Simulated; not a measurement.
TiAu:

```
CELL_PARAMETERS angstrom
2.98648 0.00000 0.00000
-1.49324 2.58636 0.00000
0.00000 0.00000 4.55402
ATOMIC_POSITIONS crystal
Au 0.33333 0.66667 0.50000
Ti 0.00000 0.00000 0.00000
```

Measurements of this composition are mostly on another form, of space group No. 51.

Base run:

| Property | Result |
| --- | --- |
| Program | unnamed code |
| Functional | RPBE |
| Potentials or basis | all-electron LAPW, scalar-relativistic |
| Cutoff | 238 eV (chosen from the basis error) |
| Basis error allowed | 0.001 eV/atom |
| k mesh | 10 × 10 × 6 |
| Occupations | gaussian, width 0.05 eV |
| Spin | no spin polarisation |

Its results: band gap on the k mesh none (metal or under the smearing width); pressure 2.2 GPa.

Q: The run is repeated on the same cell with these changes: functional from RPBE to PBEsol; occupations from gaussian, width 0.05 eV to gaussian, width 0.1 eV. What comes out?

A: Band gap on the k mesh none (metal or under the smearing width); pressure -7.3 GPa.

Wall time of the runs with 2 atoms in the input: PBEsol single point, 34 s; RPBE single point, 37 s. They ran on one thread of Arm Neoverse V2. Each time covers all that its run computed. The hosts were shared, so the times are rough. The program was a development build.
